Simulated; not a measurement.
# ZnGeP₂: input, output and frames of a trajectory

Computed with DFT PBEsol, scalar-relativistic, plane waves, PAW. The runs took a 420 eV cutoff, a shifted (0.5, 0.5, 0.5 steps) 2×2×2 mesh and Fermi–Dirac smearing (0.22 eV). The mesh is coarse. No spin polarisation.

16 atoms, starting at 1.10 times the perfect crystal's volume (space group I-42d, the cell as given, not relaxed at this level); constant energy, velocities drawn at 2600 K, fixed cell; 30 steps of 12 fs. The run is short and not equilibrated. The time step is too long for these atoms, so the motion is inaccurate.

The calculation finished and met its thresholds.

Command:
```bash
dft run input.yaml --threads 4 --pin off --max-ram 5120MiB --backend cpu --events-out ev --progress --plain --runs-dir out
```

Input:
```yaml
crystal:
  lattice:
    - [2.8181247152, -2.8181247152, 5.5536670212]
    - [2.8181247152, -2.8181247152, -5.5536670212]
    - [5.6362494304, 5.6362494304, 0.0]
  atoms:
    - { symbol: Zn, position: [0.0, 0.0, 0.0] }
    - { symbol: Zn, position: [0.5, 0.5, 0.5] }
    - { symbol: Zn, position: [0.0, 0.5, 0.25] }
    - { symbol: Zn, position: [0.5, 0.0, 0.75] }
    - { symbol: Ge, position: [0.5, 0.5, 0.0] }
    - { symbol: Ge, position: [0.0, 0.0, 0.5] }
    - { symbol: Ge, position: [0.5, 0.0, 0.25] }
    - { symbol: Ge, position: [0.0, 0.5, 0.75] }
    - { symbol: P, position: [0.132, 0.882, 0.257] }
    - { symbol: P, position: [0.632, 0.382, 0.757] }
    - { symbol: P, position: [0.632, 0.882, 0.493] }
    - { symbol: P, position: [0.132, 0.382, 0.993] }
    - { symbol: P, position: [0.618, 0.368, 0.243] }
    - { symbol: P, position: [0.118, 0.868, 0.743] }
    - { symbol: P, position: [0.618, 0.868, 0.007] }
    - { symbol: P, position: [0.118, 0.368, 0.507] }
basis:
  ecutwfc: 420
kpoints:
  mp_grid: { grid: [2, 2, 2], shift: [0.5, 0.5, 0.5] }
hamiltonian:
  xc: pbesol
scf:
  occupations: { method: fermi_dirac, width: 0.2241 }
  lower_state_search: "off"
  convergence: { dr2_threshold: 1.0e-07 }
output:
  forces: true
  stress: true
md:
  timestep: 12.0
  n_steps: 30
  ensemble: nve
  temperature: 2600.0
  initial_velocities: maxwell_boltzmann
  seed: 74747
```

Output (its end):
```
...
SCF converged after 8 iterations
Free energy (F): -36057.313663 eV
Harris-Foulkes:  -36057.313663 eV  (|F-HF|=1.88e-8)
Internal energy: -36056.915984 eV  (E = F + TS)
E sigma→0 (E₀):  -36057.114824 eV
Entropy (-TS):   -0.397679 eV (-24.855 meV/atom)
Fermi energy:    6.361397 eV
--- Per-component energies (eV) ---
  E_band       = -712.296601
  E_kinetic    = 1507.123007
  E_local      = -19136.693953  (includes V_loc(G=0)·N_el)
  E_nonlocal   = 4401.029016
  E_hartree    = 8167.827319
  E_xc         = -1319.542947
  E_vxc        = -939.868503  (∫ρ·V_xc dr)
  E_paw        = -19501.880060  (= ΣΔE_a)
  E_vpaw       = -2879.543277  (= ΣTr[D̂ρ^β])
  E_aug_tail   = -0.000186  (compensation charges beyond the density's cutoff)
  E_ewald      = -10182.008114
  E_core_change = 7.229933  (= ΣΔE_core)
  E_smearing   = -0.397679  (= −TS)
  E_closure    = 0.000000  (closes the sum)
  Σ components = -36057.313663   (vs F -36057.313663, Δ=0.00e0)
--- Forces (eV/Å), atoms counted from 1 ---
  atom   1  Zn     0.67884938    -0.38654869     1.46845788
  atom   2  Zn     0.19747937    -0.82623970     0.84044185
  atom   3  Zn     0.52328439    -0.24057258    -0.53548444
  atom   4  Zn    -0.65236423     0.35452159     0.29291161
  atom   5  Ge    -0.57410345    -1.63451811     0.04211742
  atom   6  Ge    -0.52027630     0.86847226    -0.28706284
  atom   7  Ge     0.89169455     0.17010521    -1.30274063
  atom   8  Ge    -0.62801443     0.66411398    -0.17931506
  atom   9  P     -0.50484846    -0.27290975     0.40023677
  atom  10  P      0.98850044    -0.72925519     0.63712182
  atom  11  P      2.18564008    -0.09765530    -0.53955850
  atom  12  P      0.00083217     0.00592459    -0.43046645
  atom  13  P     -0.06657606     1.22999445     0.28829809
  atom  14  P     -0.19352568    -1.25415313    -0.10428661
  atom  15  P     -1.04362358     0.30511669     0.59924379
  atom  16  P     -1.28296843     1.84360873    -1.18990339
  max |Σ_I F_I| component: 2.02e-5 eV/Å
--- Stress (GPa, compression-positive) ---
       -5.776609      -1.259583       1.217908
       -1.259583      -6.476089      -0.382115
        1.217908      -0.382115      -4.989686
  P = ⅓ Tr σ = -5.7475 GPa (-57.475 kbar)
--- MD trajectory: 30 steps, t = 0.0 → 360.0 fs ---
  final state: T = 1126.9 K   F+E_penalty+E_count = -36057.31366324 eV   E_kin = 2.184993 eV
  conserved energy: peak-to-peak 2.854e-1 eV (1.784e-2 eV/atom) over 360.0 fs
```

Frames along the run (Å, eV/Å; dE is the potential energy from the first frame):

```xyz
16
Lattice="2.818 -2.818 5.554 2.818 -2.818 -5.554 5.636 5.636 0.000" Properties=species:S:1:pos:R:3:forces:R:3 pbc="T T T" time_fs=0.00 dE_eV=0.0000 T_K=2600
Zn    0.000    0.000    0.000    0.000    0.000    0.049
Zn    5.636    0.000    0.000    0.000    0.000    0.049
Zn    2.818    0.000   -2.777    0.000    0.000    0.049
Zn    5.636    2.818    2.777    0.000    0.000    0.049
Ge    2.818   -2.818    0.000    0.000    0.000    0.098
Ge    2.818    2.818    0.000    0.000    0.000    0.098
Ge    2.818    0.000    2.777    0.000    0.000    0.098
Ge    5.636    2.818   -2.777    0.000    0.000    0.098
P     4.306   -1.409   -4.165   -0.455    0.065   -0.073
P     7.124    1.409    1.388   -0.455    0.065   -0.073
P     7.045   -1.488   -1.388   -0.065    0.455   -0.073
P     7.045    4.148   -1.388   -0.065    0.455   -0.073
P     4.148   -1.409    1.388    0.455   -0.065   -0.073
P     6.966    1.409   -4.165    0.455   -0.065   -0.073
P     4.227   -4.148   -1.388    0.065   -0.455   -0.073
P     4.227    1.488   -1.388    0.065   -0.455   -0.073
16
Lattice="2.818 -2.818 5.554 2.818 -2.818 -5.554 5.636 5.636 0.000" Properties=species:S:1:pos:R:3:forces:R:3 pbc="T T T" time_fs=24.00 dE_eV=3.0166 T_K=1191
Zn    0.129   -0.114    0.218   -1.160   -0.500   -1.168
Zn    5.552   -0.120    0.072    0.522    1.056   -0.416
Zn    2.858   -0.001   -2.653   -0.763   -1.843   -0.806
Zn    5.697    2.565    2.772   -0.986    1.755    1.292
Ge    2.826   -2.857   -0.003    1.725    1.191   -1.879
Ge    2.733    2.779   -0.045    0.370   -0.444    0.730
Ge    2.997    0.138    2.736    0.159   -1.156    0.341
Ge    5.495    3.023   -2.816    0.202   -0.127   -0.672
P     4.275   -1.607   -4.172    0.628    2.016    0.399
P     7.098    1.746    1.319   -0.830   -2.819    0.200
P     7.073   -1.414   -1.203   -0.404    0.852   -1.798
P     6.976    4.119   -1.363    0.397    0.804    0.144
P     4.406   -1.634    1.300   -1.599    0.868    0.623
P     6.742    1.597   -4.233    0.923   -1.084    0.058
P     4.338   -4.045   -1.530   -0.307   -0.979    0.645
P     3.971    1.648   -1.787    1.123    0.409    2.305
16
Lattice="2.818 -2.818 5.554 2.818 -2.818 -5.554 5.636 5.636 0.000" Properties=species:S:1:pos:R:3:forces:R:3 pbc="T T T" time_fs=60.00 dE_eV=3.5141 T_K=890
Zn    0.167   -0.328    0.396   -0.303    0.855   -0.125
Zn    5.505   -0.138    0.120    0.103    0.385   -0.374
Zn    2.843   -0.217   -2.571    0.536    0.811   -0.597
Zn    5.673    2.470    2.929    1.496    2.142   -1.393
Ge    2.994   -2.804   -0.212   -0.898   -0.431   -0.236
Ge    2.640    2.728   -0.038    0.051    2.127    0.080
Ge    3.246    0.183    2.710   -1.732   -1.161   -0.116
Ge    5.351    3.278   -2.945    1.393   -1.744    0.509
P     4.364   -1.393   -4.068   -0.447   -0.985    0.165
P     6.889    1.535    1.111   -0.044    0.909   -0.436
P     7.013   -1.168   -1.347   -0.831   -1.483    1.266
P     6.987    4.276   -1.313   -0.078   -0.580   -0.225
P     4.330   -1.681    1.376   -0.251    0.959    0.273
P     6.675    1.562   -4.279    0.238   -0.359    0.798
P     4.427   -4.156   -1.563    0.095    0.049    0.113
P     3.869    1.872   -1.733    0.672   -1.494    0.298
16
Lattice="2.818 -2.818 5.554 2.818 -2.818 -5.554 5.636 5.636 0.000" Properties=species:S:1:pos:R:3:forces:R:3 pbc="T T T" time_fs=84.00 dE_eV=3.6202 T_K=844
Zn    0.144   -0.408    0.481    0.026    0.963   -0.185
Zn    5.485   -0.096    0.109   -1.329   -0.565   -0.492
Zn    2.869   -0.321   -2.578    0.373    1.718   -0.336
Zn    5.735    2.623    2.969    0.046    0.785   -0.812
Ge    3.052   -2.790   -0.387   -1.247   -0.290    0.721
Ge    2.584    2.855   -0.020    0.283    0.701    0.199
Ge    3.267    0.107    2.693   -2.663    0.180    0.585
Ge    5.369    3.307   -3.008    0.285   -1.667    0.349
P     4.382   -1.343   -3.960   -0.072   -1.287   -0.825
P     6.793    1.466    0.859    1.564    1.950    1.587
P     6.882   -1.248   -1.315    0.969   -0.541   -0.046
P     6.994    4.301   -1.321   -0.514   -0.705   -0.154
P     4.170   -1.529    1.491    1.240   -0.990   -1.401
P     6.705    1.441   -4.155    0.172    0.192    0.852
P     4.493   -4.249   -1.541    0.201    0.282    0.043
P     3.945    1.764   -1.545    0.666   -0.727   -0.085
16
Lattice="2.818 -2.818 5.554 2.818 -2.818 -5.554 5.636 5.636 0.000" Properties=species:S:1:pos:R:3:forces:R:3 pbc="T T T" time_fs=108.00 dE_eV=2.7715 T_K=1252
Zn    0.121   -0.410    0.549    0.042    0.434   -0.446
Zn    5.379   -0.080    0.059    0.367    0.871   -0.365
Zn    2.923   -0.288   -2.612   -0.172    1.109    0.100
Zn    5.811    2.847    2.934   -0.542   -0.156   -0.518
Ge    3.020   -2.798   -0.509   -0.531   -0.124    1.352
Ge    2.560    3.026    0.020    2.014   -2.287    1.011
Ge    3.098    0.030    2.713   -0.857   -0.690    0.091
Ge    5.415    3.209   -3.041   -0.023   -1.243    0.770
P     4.371   -1.503   -3.986   -0.536    0.336   -0.900
P     6.926    1.687    0.854    0.403   -0.586    1.170
P     6.878   -1.409   -1.278    0.257    1.419   -1.004
P     6.921    4.213   -1.364   -0.061    0.160   -0.481
P     4.203   -1.519    1.391    0.431   -0.735   -0.506
P     6.764    1.350   -3.895    0.000    0.395   -0.446
P     4.589   -4.292   -1.503   -0.290    0.265    0.494
P     4.128    1.534   -1.374   -0.501    0.834   -0.321
16
Lattice="2.818 -2.818 5.554 2.818 -2.818 -5.554 5.636 5.636 0.000" Properties=species:S:1:pos:R:3:forces:R:3 pbc="T T T" time_fs=144.00 dE_eV=3.0258 T_K=1138
Zn    0.074   -0.370    0.561   -0.445   -0.392   -1.263
Zn    5.305    0.035   -0.050    1.393   -0.261    0.251
Zn    2.976   -0.088   -2.660   -0.538   -0.058   -0.300
Zn    5.862    3.142    2.818    0.290   -1.269    0.388
Ge    2.916   -2.820   -0.503    0.014    0.103    1.418
Ge    2.751    2.999    0.169   -0.261   -0.931   -1.261
Ge    2.786   -0.151    2.737    1.797    0.420   -0.673
Ge    5.462    2.921   -2.973   -0.801    0.639    1.046
P     4.241   -1.573   -4.219    0.574    1.020    1.181
P     7.214    1.803    1.205   -0.747   -1.212   -0.059
P     7.001   -1.303   -1.480    0.233   -0.356    0.352
P     6.836    4.154   -1.524    0.858    0.546    0.575
P     4.324   -1.696    1.137   -0.813    0.966    0.729
P     6.862    1.312   -3.722    0.123   -0.155   -1.543
P     4.574   -4.318   -1.276   -0.933   -0.106   -0.007
P     4.185    1.524   -1.304   -0.743    1.047   -0.836
16
Lattice="2.818 -2.818 5.554 2.818 -2.818 -5.554 5.636 5.636 0.000" Properties=species:S:1:pos:R:3:forces:R:3 pbc="T T T" time_fs=168.00 dE_eV=3.1434 T_K=1087
Zn    0.009   -0.369    0.447    0.627    0.850   -1.250
Zn    5.396    0.105   -0.106    0.715   -0.152   -0.064
Zn    2.960    0.055   -2.718   -0.681   -0.200   -0.409
Zn    5.911    3.220    2.767    0.035   -1.598    0.400
Ge    2.848   -2.825   -0.363   -0.536   -0.007    1.511
Ge    2.886    2.869    0.188   -1.842    0.636   -1.377
Ge    2.727   -0.255    2.697    1.302    0.836    0.165
Ge    5.439    2.767   -2.836    1.336    1.491   -0.177
P     4.223   -1.403   -4.188    0.196   -0.679    0.689
P     7.261    1.617    1.456   -1.092    0.121   -1.405
P     7.129   -1.241   -1.586   -0.388   -0.869    0.938
P     6.934    4.222   -1.539    0.220   -0.289    0.532
P     4.242   -1.649    1.121   -0.243    1.300    0.741
P     6.942    1.284   -3.916   -0.174    0.323    0.209
P     4.371   -4.358   -1.103    0.299    0.281   -1.159
P     4.047    1.738   -1.439    0.225   -2.044    0.656
16
Lattice="2.818 -2.818 5.554 2.818 -2.818 -5.554 5.636 5.636 0.000" Properties=species:S:1:pos:R:3:forces:R:3 pbc="T T T" time_fs=192.00 dE_eV=2.3287 T_K=1493
Zn   -0.010   -0.302    0.230    0.644    1.135   -0.594
Zn    5.550    0.161   -0.165    0.355   -0.350    0.090
Zn    2.885    0.179   -2.811   -0.964   -0.698   -0.623
Zn    5.959    3.164    2.745   -0.917   -1.449   -0.280
Ge    2.745   -2.831   -0.111    0.153   -0.137    0.845
Ge    2.886    2.784    0.109   -2.000    1.262   -0.094
Ge    2.763   -0.291    2.671   -0.131    1.956    1.648
Ge    5.507    2.722   -2.706    1.422    1.284   -0.705
P     4.248   -1.338   -4.041    0.097   -1.081   -0.514
P     7.120    1.438    1.475   -0.647    0.426   -1.027
P     7.192   -1.329   -1.534   -0.612   -0.744    0.659
P     7.069    4.247   -1.462   -0.624   -0.457    0.118
P     4.119   -1.394    1.224    0.798   -0.484   -0.431
P     6.996    1.300   -4.087   -0.097    0.122    0.903
P     4.214   -4.346   -1.116    1.013    0.677   -0.662
P     3.955    1.634   -1.482    1.512   -1.462    0.670
16
Lattice="2.818 -2.818 5.554 2.818 -2.818 -5.554 5.636 5.636 0.000" Properties=species:S:1:pos:R:3:forces:R:3 pbc="T T T" time_fs=216.00 dE_eV=1.4640 T_K=1897
Zn    0.021   -0.144   -0.033   -0.112    0.469    0.617
Zn    5.732    0.183   -0.219   -0.162   -1.285   -0.283
Zn    2.734    0.245   -2.953    0.042   -0.866    0.086
Zn    5.934    2.990    2.708   -1.079   -0.461    0.205
Ge    2.654   -2.845    0.198    0.889    0.238   -1.096
Ge    2.749    2.780    0.019    0.618   -0.655    1.028
Ge    2.794   -0.185    2.768   -0.202    1.500    1.489
Ge    5.674    2.768   -2.631   -0.588   -0.303   -0.711
P     4.281   -1.445   -3.977   -0.566    0.208   -1.076
P     6.884    1.332    1.336    1.281    0.279    1.331
P     7.147   -1.539   -1.378   -0.808    0.571   -0.768
P     7.108    4.199   -1.365   -0.200    0.056   -0.275
P     4.131   -1.219    1.260    0.392   -1.309   -0.326
P     7.031    1.344   -4.118   -0.177    0.150   -0.111
P     4.223   -4.224   -1.249    0.291    0.101    0.024
P     4.103    1.293   -1.396    0.380    1.306   -0.133
16
Lattice="2.818 -2.818 5.554 2.818 -2.818 -5.554 5.636 5.636 0.000" Properties=species:S:1:pos:R:3:forces:R:3 pbc="T T T" time_fs=252.00 dE_eV=2.8674 T_K=1214
Zn    0.057    0.148   -0.329   -0.003   -0.740    0.803
Zn    5.997    0.021   -0.315   -1.566    1.367    1.359
Zn    2.563    0.179   -3.111    1.524   -1.233    1.290
Zn    5.727    2.699    2.700   -0.897    1.021    0.576
Ge    2.641   -2.824    0.489    0.533    0.184   -2.099
Ge    2.657    2.677    0.045    1.583    0.069    0.338
Ge    2.806    0.132    3.011   -1.887   -1.793   -3.032
Ge    5.832    2.779   -2.612   -1.092   -0.668   -0.269
P     4.154   -1.522   -4.188   -0.215    0.464    0.520
P     6.955    1.210    1.521    1.042   -0.444    0.065
P     6.946   -1.569   -1.342    3.355    0.555    0.237
P     7.137    4.166   -1.287    0.097    0.280   -0.171
P     4.162   -1.246    1.249   -0.830    0.825    0.603
P     7.030    1.438   -4.212    0.006   -0.485   -0.278
P     4.226   -4.090   -1.390   -1.055   -0.371    0.453
P     4.310    1.255   -1.416   -0.596    0.970   -0.395
16
Lattice="2.818 -2.818 5.554 2.818 -2.818 -5.554 5.636 5.636 0.000" Properties=species:S:1:pos:R:3:forces:R:3 pbc="T T T" time_fs=276.00 dE_eV=3.0086 T_K=1124
Zn    0.073    0.283   -0.443   -0.284   -1.096    0.174
Zn    6.052   -0.022   -0.263   -1.349    1.082    1.079
Zn    2.594    0.016   -3.089    0.244    0.499    0.721
Zn    5.505    2.598    2.750    1.236    1.516   -1.357
Ge    2.690   -2.791    0.490    0.076   -0.473   -1.517
Ge    2.755    2.584    0.124    1.091    1.201   -0.700
Ge    2.707    0.237    2.961   -0.353   -0.905   -0.562
Ge    5.847    2.720   -2.629    1.336   -0.091    0.415
P     4.002   -1.458   -4.281    0.652    0.114    0.893
P     7.235    1.092    1.725   -1.705    2.002   -1.842
P     7.292   -1.460   -1.380   -1.338   -1.758    0.651
P     7.180    4.203   -1.277   -0.431   -0.239   -0.376
P     4.020   -1.145    1.370    0.723   -0.093    0.574
P     7.021    1.418   -4.335    0.302   -0.770    0.620
P     4.018   -4.098   -1.376    0.131    0.546    0.130
P     4.256    1.488   -1.564   -0.331   -1.534    1.098
16
Lattice="2.818 -2.818 5.554 2.818 -2.818 -5.554 5.636 5.636 0.000" Properties=species:S:1:pos:R:3:forces:R:3 pbc="T T T" time_fs=300.00 dE_eV=3.2352 T_K=1022
Zn    0.067    0.330   -0.536   -0.494   -0.557    0.285
Zn    5.986    0.043   -0.111   -0.233   -0.074    0.150
Zn    2.649   -0.109   -2.999   -0.524    1.500    0.984
Zn    5.369    2.624    2.697    1.139    0.565   -0.405
Ge    2.749   -2.783    0.378    0.318    0.801   -0.501
Ge    2.929    2.571    0.158   -0.528   -0.076   -0.290
Ge    2.570    0.268    2.864    0.111   -0.811    1.022
Ge    5.929    2.655   -2.627   -0.689    0.339   -0.416
P     3.969   -1.382   -4.245    1.317   -0.380   -0.731
P     7.275    1.266    1.653   -0.866    0.428   -0.496
P     7.476   -1.655   -1.327   -2.949    0.764    0.013
P     7.154    4.206   -1.325   -0.288   -0.143    0.105
P     3.987   -1.069    1.573    0.762   -1.351   -0.734
P     7.071    1.280   -4.353    0.670    0.578    0.994
P     3.832   -4.026   -1.344    1.273   -0.087   -0.456
P     4.165    1.484   -1.547    0.982   -1.496    0.475
16
Lattice="2.818 -2.818 5.554 2.818 -2.818 -5.554 5.636 5.636 0.000" Properties=species:S:1:pos:R:3:forces:R:3 pbc="T T T" time_fs=336.00 dE_eV=2.5054 T_K=1378
Zn   -0.008    0.316   -0.621    0.310   -0.408    0.981
Zn    5.841    0.116    0.135   -0.050   -0.917    0.085
Zn    2.682   -0.096   -2.749    0.474    0.281   -0.295
Zn    5.378    2.689    2.621    0.516   -0.924    1.622
Ge    2.870   -2.648    0.160   -0.266    0.056    0.346
Ge    3.116    2.565    0.139   -0.465    0.810   -1.104
Ge    2.424    0.179    2.847    1.888   -0.436   -0.350
Ge    5.938    2.594   -2.679   -1.865    0.326   -0.251
P     4.223   -1.334   -4.358   -0.925   -0.238    0.426
P     7.082    1.598    1.429    0.931   -1.111    0.534
P     6.902   -1.702   -1.231    0.651    0.971   -0.351
P     7.044    4.175   -1.352    0.134    0.016    0.062
P     4.129   -1.310    1.659   -0.221    0.504   -0.515
P     7.236    1.365   -4.224   -0.601    0.852   -1.137
P     3.941   -4.002   -1.467   -0.555   -0.923    0.233
P     4.345    1.078   -1.363    0.043    1.138   -0.288
16
Lattice="2.818 -2.818 5.554 2.818 -2.818 -5.554 5.636 5.636 0.000" Properties=species:S:1:pos:R:3:forces:R:3 pbc="T T T" time_fs=360.00 dE_eV=3.0794 T_K=1127
Zn   -0.039    0.263   -0.584    0.679   -0.387    1.468
Zn    5.739    0.082    0.314    0.197   -0.826    0.840
Zn    2.739   -0.040   -2.596    0.523   -0.241   -0.535
Zn    5.458    2.630    2.737   -0.652    0.355    0.293
Ge    2.933   -2.530    0.041   -0.574   -1.635    0.042
Ge    3.184    2.615    0.040   -0.520    0.868   -0.287
Ge    2.478    0.062    2.830    0.892    0.170   -1.303
Ge    5.775    2.584   -2.745   -0.628    0.664   -0.179
P     4.269   -1.340   -4.396   -0.505   -0.273    0.400
P     7.093    1.593    1.399    0.988   -0.729    0.637
P     6.545   -1.478   -1.276    2.186   -0.098   -0.540
P     6.989    4.159   -1.346    0.001    0.006   -0.430
P     4.206   -1.425    1.594   -0.067    1.230    0.288
P     7.233    1.647   -4.339   -0.194   -1.254   -0.104
P     3.985   -4.173   -1.556   -1.044    0.305    0.599
P     4.525    0.973   -1.301   -1.283    1.844   -1.190
```

Wall time of the runs with 16 atoms in the input: PBEsol single point, 3.1 s; PBEsol dynamics run, 97 s. They ran on 4 threads (processor not recorded). This isn't a like-for-like benchmark. The program was a development build.
